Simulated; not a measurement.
TaAl3, 4 atoms in the cell. Symmetry: I4/mmm, No. 139, tetragonal system. The conventional cell has a = 3.841 Å, b = 3.841 Å, c = 8.540 Å, α = 90.00°, β = 90.00°, γ = 90.00°. Ta (site symmetry 4/mmm) has 12 Al at 2.72 to 2.87 Å as nearest neighbours. Around Al (site symmetry -4m2) lie 8 Al at 2.72 to 2.87 Å and 4 Ta at 2.87 Å. Al (site symmetry 4/mmm) has 4 Ta at 2.72 Å and 8 Al at 2.87 Å as nearest neighbours. 

```yaml
Program: an electronic-structure code
Task: relaxation of cell and atoms
Functional: PBEsol
Dispersion: D3(BJ)
Potentials_or_basis: built-in PAW
Cutoff: "420 eV (not typed: the program's choice for these potentials)"
k_mesh: 10 × 10 × 10
Occupations: fermi-dirac, width 0.05 eV
Spin: no spin polarisation
```

Potentials or basis: built-in PAW.

Launch:

```console
$ dft run input.yaml --threads 2 --pin off --max-ram 5632MiB --backend cpu --events-out ev --progress --plain --runs-dir out
```

Hardware: 2 threads of Intel(R) Xeon(R) Platinum 8488C (Sapphire Rapids), on a shared host.

How long does it take, and how much memory?

It took 25 s on 2 threads of Intel(R) Xeon(R) Platinum 8488C (Sapphire Rapids), with other jobs on the host, peak memory 0.49 GiB. Counts: scf iterations 31, plane waves 1187, k points 102, bands 15, ion steps 7.
